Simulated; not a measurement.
## HfSeS under changes of volume

One of the cells (24.858 Å³/atom); the others are scaled copies at fixed shape and fractional positions:

```xyz
3
Lattice="3.7020 0.0000 0.0000 -1.8510 3.2061 0.0000 0.0000 0.0000 6.2832" Properties=species:S:1:pos:R:3 pbc="T T T"
Hf    0.0000    0.0000    6.2085
Se    0.0000    2.1374    1.5236
S     1.8510    1.0687    4.8342
```

The cell comes from a database or a generator and needn't be the stable form of this composition.

| Quantity | Value |
| --- | --- |
| Program | unnamed code |
| Functional | PBE |
| Potentials or basis | all-electron LAPW, scalar-relativistic |
| Cutoff | 278 eV (chosen from the basis error) |
| Basis error allowed | 0.001 eV/atom |
| k mesh | 8 × 8 × 5 |
| Occupations | fermi-dirac, width 0.05 eV |
| Spin | no spin polarisation |

| volume (Å³/atom) | energy over the lowest point (meV/atom) | pressure (GPa) | gap on the mesh (eV) | largest force (eV/Å) |
| --- | --- | --- | --- | --- |
| 23.367 | 47.65 | 8.1 | 0.68 | 1.135 |
| 23.864 | 26.24 | 5.8 | 0.72 | 0.842 |
| 24.361 | 11.57 | 3.7 | 0.76 | 0.569 |
| 24.858 | ? | ? | ? | ? |
| 25.355 | 0.00 | 0.1 | 0.83 | 0.082 |
| 25.853 | 2.00 | -1.4 | 0.86 | 0.212 |
| 26.350 | 8.54 | -2.8 | 0.89 | 0.406 |

**Question.** What does the run at 24.858 Å³/atom give?

**Answer.** Energy over the lowest point 3.02 meV/atom; pressure 1.8 GPa; gap on the mesh 0.80 eV; largest force 0.315 eV/Å.

Worked out: A Birch-Murnaghan fit of order 3 (a polynomial in V^(-2/3)) to the other rows has its minimum at 25.40 Å³/atom with B0 = V·E''(V) = 82 GPa and B' = 4.0 at fixed shape and positions, which overstates the stiffness. It gives 3.02 meV/atom at 24.858 Å³/atom, against the run's 3.02, and -dE/dV = 1.8 GPa, against 1.8. A straight line through the other rows of the gap, of slope 1.75 eV per unit of ln V, gives 0.79 eV, against the run's 0.80.

Energies are extrapolated to zero smearing.

Caveats: spin-orbit coupling is left out, which moves the levels of the heavy elements; an odd mesh through Γ misses points on the zone boundary, where band edges often lie; this functional lacks dispersion, which binds the layers, so the pressure and a relaxed spacing across them are unreliable; forces of over 1 eV/Å show positions far from the minimum, so gaps and moduli don't describe the material at rest (some runs).

Timing: 7 timed runs behind this (PBE single point; inputs of 3 atoms) took 44 to 48 s of wall time each (median 47 s), on 2 threads of Arm Neoverse V1. Launch command: `dft run input.yaml --threads 2 --pin off --max-ram 6144MiB --backend cpu --events-out ev --progress --plain --runs-dir out`. The hosts were shared with other jobs. The program was a development build.
